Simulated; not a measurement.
How far is PAW off for NbN?

```yaml
crystal:
  lattice:
    - [2.94000, 0.00000, 0.00000]
    - [-1.47000, 2.54611, 0.00000]
    - [0.00000, 0.00000, 2.79000]
  atoms:
    - { symbol: Nb, position: [0.00000, 0.00000, 0.50000] }
    - { symbol: N, position: [0.66667, 0.33333, 0.00000] }
```

Atoms are numbered in the order listed.

The cell comes from COD entry 1539262, which wasn't checked; take it as a given geometry.

Methods: DFT, PBE, PAW with the program's default frozen-core files, scalar-relativistic; DFT, PBE, all-electron PAW with datasets made for the crystal, scalar-relativistic; DFT, PBE, all-electron LAPW, scalar-relativistic.

For PAW: a Γ-centred 16×16×15 k mesh, Fermi–Dirac smearing of 0.05 eV, cutoff 420 eV, no spin polarisation. The crystal-made all-electron datasets (AE datasets) take a cutoff of 360 eV at this cell. LAPW targets a basis error of 0.25 meV/atom. The runs share mesh, smearing and spin set-up. Plane-wave (PAW) pressures include the program's estimate of the Pulay term.

Stress and pressure are positive in compression.

No spin–orbit coupling: at heavy atoms the gradients can be off by tens of per cent for that reason.

In a metal, gradients converge slowly with the k mesh: the values move by tens of per cent from one mesh to another, at times in sign, so only the comparison on one mesh counts.

Levels count from the Fermi level.

```
                            quantity     PAW  AE datasets    LAPW
                      pressure (GPa)   17.24        17.28   17.27
                     stress xx (GPa)   11.05        11.09   11.09
                     stress zz (GPa)   29.61        29.65   29.65
      highest filled level at M (eV)  -3.003       -3.002  -3.002
        lowest empty level at M (eV)   2.587        2.587   2.587
      highest filled level at L (eV)  -5.744       -5.743  -5.743
        lowest empty level at L (eV)   0.243        0.244   0.244
field gradient Vzz at N2 (10²¹ V/m²)   -0.54        -0.54       –
```

PAW's pressure differs from the LAPW value by -0.04 GPa.

Timing: 3 timed runs behind this (inputs of 2 atoms) needed 28 to 85 s of wall time each, on one thread (processor not recorded). The program was a development build.
